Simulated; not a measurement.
# InTe: stiffness from a series of strains

```yaml
crystal:
  lattice:
    - [0.00000, 2.88500, 2.88500]
    - [2.88500, 0.00000, 2.88500]
    - [2.88500, 2.88500, 0.00000]
  atoms:
    - { symbol: In, position: [0.00000, 0.00000, 0.00000] }
    - { symbol: Te, position: [0.50000, 0.50000, 0.50000] }
```

Atoms are numbered in the order listed.

The cell comes from COD entry 1537681, which wasn't checked; take it as a given geometry.

No spin–orbit coupling, which matters for the heavy atoms here.

The calculation used an electronic-structure code, DFT, PBEsol, all-electron LAPW, scalar-relativistic.

The runs use a Γ-centred 10×10×10 k mesh, Fermi–Dirac smearing of 0.03 eV, basis error target 0.5 meV/atom, no spin polarisation.

The strain is applied along the Cartesian axes of the cell as listed (the other components stay zero). Fractional coordinates are held (clamped ions).

σ is the change of stress from the unstrained cell, whose pressure is 15.62 GPa (positive in compression); in σ tension is positive, so slopes are stress–strain coefficients at that pressure. In a metal the k mesh adds noise.

Only quantities that a quadratic follows smoothly over the whole series are listed; rougher ones are left out.

```csv
εzz,σzz (GPa),σxx (GPa)
-0.0200,-5.71,-1.01
-0.0100,-2.76,-0.48
0.0000,0.00,0.00
0.0200,4.50,1.08
```

Task: Fit the series and read off the stiffness at zero strain.

Result: Least-squares fits y = p0 + p1 x + p2 x² to the rows give σzz (GPa): p1 = 256, p2 = -1500; σxx (GPa): p1 = 52, p2 = 57. So C11 = 256 GPa and C12 = 52 GPa, which gives B = (C11 + 2 C12)/3 = 120 GPa.

Task: One run, at εzz = 0.0100, is withheld. Predict its row.

Result: The fits give 2.39, 0.54; the run gave 2.43, 0.51.

Run times: 5 timed runs behind this (inputs of 2 atoms) took 25 to 37 s of wall time each (median 34 s), on one thread of Arm Neoverse V1 or Arm Neoverse V2. Launch command: `dft run input.yaml --threads 1 --pin off --max-ram 3072MiB --backend cpu --events-out ev --progress --plain --runs-dir out`. The hosts were shared with other jobs. The program was a development build.
